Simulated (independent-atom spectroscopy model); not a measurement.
# Data sheet for Ni₃Sn₂S₂ from an independent-atom model

Density 6.999 g/cm³ (from a cell in the Crystallography Open Database); formula mass 478 g/mol; mass fractions Ni 36.9 %, Sn 49.7 %, S 13.4 %.

**Electron mean free paths.** Calculated: TPP-2M for λ, Dirac partial waves of free atoms for elastic scattering, and the effective attenuation length L = λ(1 − 0.738 ω), ω being the single-scattering albedo. The TPP-2M gap parameter is set to 0, which shortens the paths if the solid is an insulator. Both formulas are extrapolated above 2 keV.

TPP-2M valence count per formula unit: 50; free-electron plasmon energy 24.7 eV.

| energy (eV) | inelastic λ (nm) | elastic (nm) | transport (nm) | albedo | attenuation length (nm) |
| --- | --- | --- | --- | --- | --- |
| 200 | 0.615 | 0.400 | 1.00 | 0.381 | 0.442 |
| 300 | 0.770 | 0.469 | 1.34 | 0.366 | 0.562 |
| 338 | 0.829 | 0.497 | 1.49 | 0.357 | 0.610 |
| 500 | 1.07 | 0.602 | 2.14 | 0.333 | 0.807 |
| 700 | 1.36 | 0.720 | 3.09 | 0.305 | 1.05 |
| 1000 | 1.76 | 0.873 | 4.73 | 0.271 | 1.41 |
| 2000 | 3.01 | 1.29 | 11.8 | 0.204 | 2.56 |
| 6570 | 7.95 | 2.75 | 67.9 | 0.105 | 7.33 |

**Photoelectron survey.** Simulated without chemical shifts from Dirac-Slater cross sections, dipole angular factors and TPP-2M paths; analyser transmission is flat. The TPP-2M gap parameter is set to 0, which shortens the paths if the solid is an insulator. Listed are full shells bound by more than 14 eV, with kinetic energy above 150 eV and area above 1 % of the strongest (a doublet is listed only if both partners pass the cuts on binding and kinetic energy, and then whole if its stronger partner passes 1 %); Auger lines and the 2s levels of N, O and F are left out, and shallow levels are bands in real solids.

Conditions: photon energy 1486.7 eV, 45° between source and analyser.

Peaks as binding energy (eV) (assignment, relative intensity): 23.9 (Sn 4d5/2, 14.2), 24.9 (Sn 4d3/2, 9.8), 66.2 (Ni 3p3/2, 18.4), 68.0 (Ni 3p1/2, 9.6), 83.6 (Sn 4p, 21.7), 110.8 (Ni 3s, 10.3), 137.1 (Sn 4s, 6.0), 162.5 (S 2p3/2, 9.3), 163.6 (S 2p1/2, 4.8), 230.9 (S 2s, 10.3), 484.9 (Sn 3d5/2, 99.1), 493.2 (Sn 3d3/2, 68.0), 714.6 (Sn 3p3/2, 50.6), 756.5 (Sn 3p1/2, 23.8), 852.7 (Ni 2p3/2, 100.0), 870.0 (Ni 2p1/2, 50.9), 884.7 (Sn 3s, 14.0), 1008.6 (Ni 2s, 27.8).

**Photon attenuation.** Computed as the mass-weighted sum of elemental attenuation coefficients from the Elam tables.

```
hν (keV)  μ/ρ (cm²/g)  half-value layer (mm)  photo (%)  coherent (%)  incoherent (%)
    3.06        709.8                0.00140       99.3           0.7             0.0
       5        533.9                0.00185       99.3           0.7             0.0
      12        93.91                 0.0105       98.2           1.7             0.1
      15        51.37                 0.0193       97.4           2.4             0.2
    33.8        18.30                 0.0541       97.1           2.2             0.7
      40        11.48                 0.0862       96.2           2.7             1.1
      50        6.310                  0.157       94.5           3.5             2.0
     100        1.024                  0.967       81.4           6.6            12.0
   122.1       0.6342                   1.56       73.7           7.5            18.9
     511      0.08916                   11.1        9.6           3.5            86.8
```

**X-ray fluorescence.** Calculated with the Sherman equation for a thick sample under monochromatic light: primary fluorescence only, ideal detector. Only a fixed set of main lines is modelled (Kα, Kβ; from Sc Lℓ, Lη, Lα, Lβ1-4,6,15, Lγ1-3; from Gd Mα and Mβ, which are rough), and Siegbahn partners within 80 eV are merged at their weighted mean. Lines under 1 keV or 0.3 % are left out.

Conditions: 20.216 keV photons, incidence 30°, take-off 60° from the surface.

| energy (keV) | assignment | relative intensity | depth (μm) |
| --- | --- | --- | --- |
| 3.443 | Sn Lα1,2 | 2.7 | 2.2 |
| 3.663 | Sn Lβ1 | 1.4 | 2.6 |
| 3.734 | Sn Lβ3,4 | 1.4 | 2.7 |
| 3.905 | Sn Lβ2,15 | 0.43 | 3.0 |
| 7.472 | Ni Kα1,2 | 100.0 | 5.5 |
| 8.265 | Ni Kβ1,3 | 16.8 | 6.8 |

The depth is the 1/e sampling depth of each line in this geometry.
